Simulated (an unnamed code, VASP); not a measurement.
**GeSe: VASP beside the unnamed code**

The input INCAR:

```
SYSTEM = GeSe
PREC = Accurate
ENCUT = 520
EDIFF = 1E-6
ISMEAR = -1
SIGMA = 0.03
LREAL = .FALSE.
LASPH = .TRUE.
NELM = 100
ALGO = Fast
ISIF = 2
LWAVE = .FALSE.
LCHARG = .FALSE.
GGA = PE
NBANDS = 17
```

KPOINTS

```
regular mesh
0
G
  4 4 4
  0 0 0
```

File POSCAR:

```
GeSe
1.0
    0.0000000000      2.8084536552      2.8084536552
    2.8084536552      0.0000000000      2.8084536552
    2.8084536552      2.8084536552      0.0000000000
Se Ge
1 1
Direct
    0.5000000000      0.5000000000      0.5000000000
    0.0000000000      0.0000000000      0.0000000000
```

File input.yaml:

```yaml
crystal:
  lattice:
    - [0.0, 2.8084536552, 2.8084536552]
    - [2.8084536552, 0.0, 2.8084536552]
    - [2.8084536552, 2.8084536552, 0.0]
  atoms:
    - { symbol: Se, position: [0.5, 0.5, 0.5] }
    - { symbol: Ge, position: [0.0, 0.0, 0.0] }
kpoints:
  mp_grid: { grid: [4, 4, 4] }
scf:
  occupations: { method: fermi_dirac, width: 0.03 }
hamiltonian:
  xc: pbe
  pseudopotentials: { kind: all_electron, lapw: { basis_error: 0.002 } }
output:
  forces: true
  stress: true
  eigenvalues: true
```

Measurements of this composition are mostly on another form, of space group No. 62.

Alike in both runs: task single point; functional PBE; k mesh 4 × 4 × 4; occupations fermi-dirac, width 0.03 eV; no spin polarisation.

|  | VASP | unnamed code |
| --- | --- | --- |
| version | VASP 6.6.1 | unnamed code |
| potentials or method | VASP PAW PBE potentials, release 64 (Se, Ge_d) | all-electron LAPW, scalar-relativistic |
| plane-wave cutoff (eV) | 520 | see its input |

VASP gave:

```
gap on the k mesh at the Fermi level (eV) : 0.13
least direct gap on the mesh (eV)         : 0.13
pressure (GPa)                            : 0.2
```

Problem. Which values does the unnamed code return?

Solution. gap on the k mesh at the Fermi level (eV): 0.13; least direct gap on the mesh (eV): 0.13; pressure (GPa): 0.4.

The unnamed code ran all-electron here, so the differences hold the error of VASP's frozen core and of both bases.

Caveats: the k mesh is coarse (spacing up to 0.48 Å⁻¹), so the values aren't converged. A k mesh can miss the band edges.

Time and hardware:

- unnamed code: 3.2 s of wall time on 1 thread of an Intel Xeon Platinum 8259CL (Skylake/Cascade Lake), started by `dft run input.yaml --threads 1 --pin off --max-ram 2560MiB --backend cpu --events-out ev --progress --plain --runs-dir out`.

Each run was timed once on a shared host, so it is rough. A time includes anything else that the run computed. The unnamed code was a development build. These times show the scale of the cost.
